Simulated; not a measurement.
The system is ZrO2.

```
Zr O
1.0
     5.26000    0.00000    0.00000
     0.00000    5.06800    0.00000
     0.00000    0.00000    5.07700
Zr O
4 8
Cartesian
  2.7878 3.7148 1.2692
  2.4722 1.3532 3.8077
  0.1578 1.3532 1.2692
  5.1022 3.7148 3.8077
  3.8345 2.3465 2.5385
  1.4255 2.7215 0.0000
  1.2045 2.7215 2.5385
  4.0555 2.3465 0.0000
  4.5289 4.7234 2.0003
  0.7311 0.3446 4.5388
  1.8989 0.3446 2.0003
  3.3611 4.7234 4.5388
```

Measurements of this composition are mostly on another form, of space group No. 14.

Program: an electronic-structure code. Alike in all runs: task band structure; potentials or basis all-electron LAPW, scalar-relativistic; no spin polarisation; cell as given; k mesh 5 × 5 × 5; cutoff (eV) 334; smearing fermi-dirac 0.05 eV; basis error allowed 0.002 eV/atom.

Q: Order these runs on this cell by their pressure, lowest first.
A. level PBEsol
B. level LDA
C. level PBE

A: B (-6.3 GPa), A (-1.0 GPa), C (6.2 GPa).

Not every run made on this cell is shown here.

Wall-clock times with 12 atoms in the input: LDA band structure, 67 s; PBE band structure, 70 s; PBEsol band structure, 71 s. They ran on 8 threads of Intel Xeon at 2.7 GHz. Each time covers all that its run computed. The hosts were shared with other jobs. The program was a development build.
